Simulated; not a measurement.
Geometry optimisation: input, command and trajectory.

```yaml
crystal:
  lattice:
    - [1.9951281558, 1.1518877778, 3.4096850596]
    - [-1.9951281558, 1.1518877778, 3.4096850596]
    - [0.0, -2.3037755557, 3.4096850596]
  atoms:
    - { symbol: Sb, position: [0.2352624551, 0.2352624551, 0.2352624551] }
    - { symbol: As, position: [0.7647355449, 0.7647355449, 0.7647355449] }
basis:
  ecutwfc: 420
kpoints:
  mp_grid: { grid: [12, 12, 12] }
hamiltonian:
  xc: pbesol
scf:
  occupations: { method: gaussian, width: 0.1 }
output:
  forces: true
  stress: true
  eigenvalues: true
relax:
  adjacent_minimum: "off"
  f_tol: 0.01
  max_steps: 30
  cell: { stress_tol: 0.1, fix: [volume] }
```

```bash
dft run input.yaml --threads 1 --pin off --max-ram 2560MiB --backend cpu --events-out ev --progress --plain --runs-dir out
```

All numbers below come from DFT PBEsol, scalar-relativistic, plane waves, PAW.

The volume is held at 0.94 times that of the relaxed cell.

Of 5 frames 4 are shown, positions in Å and forces in eV/Å; the SCF threshold varies from step to step. Steps run on the plane waves of an earlier cell, with a Pulay correction in the pressure. The basis is chosen afresh for the last frame, the zero of the energies, and at times for earlier ones too; energy and pressure step there, also at an unchanged geometry.

```xyz
2
Lattice="1.9951 1.1519 3.4097 -1.9951 1.1519 3.4097 0.0000 -2.3038 3.4097" Properties=species:S:1:pos:R:3:forces:R:3 pbc="T T T" step=1 free_energy_over_end_meV_per_atom=1.38 pressure_GPa=4.30
Sb    0.0000    0.0000    2.4065    0.0000    0.0000    0.1537
As    0.0000    0.0000    7.8225    0.0000    0.0000   -0.1537
2
Lattice="1.9990 1.1541 3.3965 -1.9990 1.1541 3.3965 0.0000 -2.3082 3.3965" Properties=species:S:1:pos:R:3:forces:R:3 pbc="T T T" step=2 free_energy_over_end_meV_per_atom=0.70 pressure_GPa=3.37
Sb    0.0000    0.0000    2.4252    0.0000    0.0000   -0.1047
As    0.0000    0.0000    7.7643    0.0000    0.0000    0.1047
2
Lattice="2.0016 1.1556 3.3878 -2.0016 1.1556 3.3878 0.0000 -2.3112 3.3878" Properties=species:S:1:pos:R:3:forces:R:3 pbc="T T T" step=3 free_energy_over_end_meV_per_atom=0.01 pressure_GPa=3.67
Sb    0.0000    0.0000    2.4084    0.0000    0.0000   -0.0101
As    0.0000    0.0000    7.7549    0.0000    0.0000    0.0102
2
Lattice="2.0018 1.1557 3.3871 -2.0018 1.1557 3.3871 0.0000 -2.3114 3.3871" Properties=species:S:1:pos:R:3:forces:R:3 pbc="T T T" step=5 free_energy_over_end_meV_per_atom=0.00 pressure_GPa=3.70
Sb    0.0000    0.0000    2.4067    0.0000    0.0000    0.0008
As    0.0000    0.0000    7.7545    0.0000    0.0000   -0.0008
```

The run took 2.8 min on 1 thread of Intel(R) Xeon(R) Processor @ 2.50GHz (Skylake/Cascade Lake) (shared host), peak memory 0.52 GiB.